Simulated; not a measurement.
RhPb2, one cell by several methods

```yaml
crystal:
  lattice:
    - [-3.32550, 3.32550, 2.92650]
    - [3.32550, -3.32550, 2.92650]
    - [3.32550, 3.32550, -2.92650]
  atoms:
    - { symbol: Rh, position: [0.25000, 0.25000, 0.00000] }
    - { symbol: Rh, position: [0.75000, 0.75000, 0.00000] }
    - { symbol: Pb, position: [0.65800, 0.15800, 0.81600] }
    - { symbol: Pb, position: [0.15800, 0.34200, 0.50000] }
    - { symbol: Pb, position: [0.34200, 0.84200, 0.18400] }
    - { symbol: Pb, position: [0.84200, 0.65800, 0.50000] }
```

Atom numbers follow the list: Rh1, Rh2, Pb3, Pb4, Pb5, Pb6.

The geometry is COD entry 1523056, unchecked; take it as a test cell. It is an old determination, and later ones may differ.

Spin–orbit coupling is left out, though it moves levels of the heavy atoms by tenths of an eV or more.

Levels of theory: DFT, PBE, PAW with the program's default frozen-core files, scalar-relativistic; DFT, PBE, all-electron PAW with datasets made for the crystal, scalar-relativistic; DFT, PBE, all-electron LAPW, scalar-relativistic.

For PAW: a Γ-centred 7×7×7 k mesh, Fermi–Dirac smearing of 0.08 eV, cutoff 420 eV, no spin polarisation. The crystal-made all-electron datasets (AE datasets) take a cutoff of 280 eV at this cell. LAPW targets a basis error of 1 meV/atom. The runs share mesh, smearing and spin set-up. Plane-wave (PAW) pressures include the program's estimate of the Pulay term.

Stress and pressure are positive in compression.

Levels count from the Fermi level.

```
                      quantity     PAW  AE datasets    LAPW
                pressure (GPa)    5.06         5.07    5.07
               stress xx (GPa)    5.69         5.71    5.71
               stress zz (GPa)    3.78         3.79    3.79
        force on Pb3, x (eV/Å)   0.450        0.449   0.449
highest filled level at X (eV)  -0.891       -0.891  -0.891
  lowest empty level at X (eV)   0.607        0.606   0.606
highest filled level at Z (eV)  -0.670       -0.670  -0.670
  lowest empty level at Z (eV)   0.462        0.462   0.462
```

Run times: 3 timed runs behind this (inputs of 6 atoms) took 25 s to 2.9 min of wall time each, on 2 threads (processor not recorded). The program was a development build.
